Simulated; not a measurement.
The system is CuTe.

```xyz
4
Lattice="3.1550 0.0000 0.0000 0.0000 4.0920 0.0000 0.0000 0.0000 6.9560" Properties=species:S:1:pos:R:3 pbc="T T T"
Te    1.5775    2.0460    5.4166
Te    0.0000    0.0000    1.5394
Cu    1.5775    0.0000    3.8070
Cu    0.0000    2.0460    3.1490
```

Base run:

| Item | Value |
| --- | --- |
| Program | unnamed code |
| Functional | PBEsol |
| Potentials or basis | built-in PAW |
| Cutoff | 420 eV (not typed: the program's choice for these potentials) |
| k mesh | 8 × 7 × 4 |
| Occupations | fermi-dirac, width 0.05 eV |
| Spin | no spin polarisation |
| Hubbard terms | Cu d U = 3 eV |

Its results: band gap on the k mesh none (metal or under the smearing width); pressure -2.3 GPa; largest force 0.175 eV/Å.

Task: The run is repeated on the same cell with these changes: hubbard terms from Cu d U = 3 eV to Cu d U = 6 eV. What comes out?

Result: Band gap on the k mesh none (metal or under the smearing width); pressure -1.7 GPa; largest force 0.126 eV/Å.

Caveats: this functional lacks dispersion, which binds the layers, so the pressure and a relaxed spacing across them are unreliable; U without spin polarisation on a metal has little footing; the PAW data sets come from PBE, with cores solved anew for the run's functional, which leaves a small shift of forces and pressure; the U is typed as a test and isn't derived for this compound; the density of states is complete only up to the lowest level of the last band computed.

Timing: of two timed runs behind this (inputs of 4 atoms), the shorter took 11 s of wall time and the longer 12 s, on 2 threads of Intel Xeon 6975P-C (Granite Rapids). Launch command: `dft run input.yaml --threads 2 --pin off --max-ram 5632MiB --backend cpu --events-out ev --progress --plain --runs-dir out`. The hosts were shared, and the program was a development build.
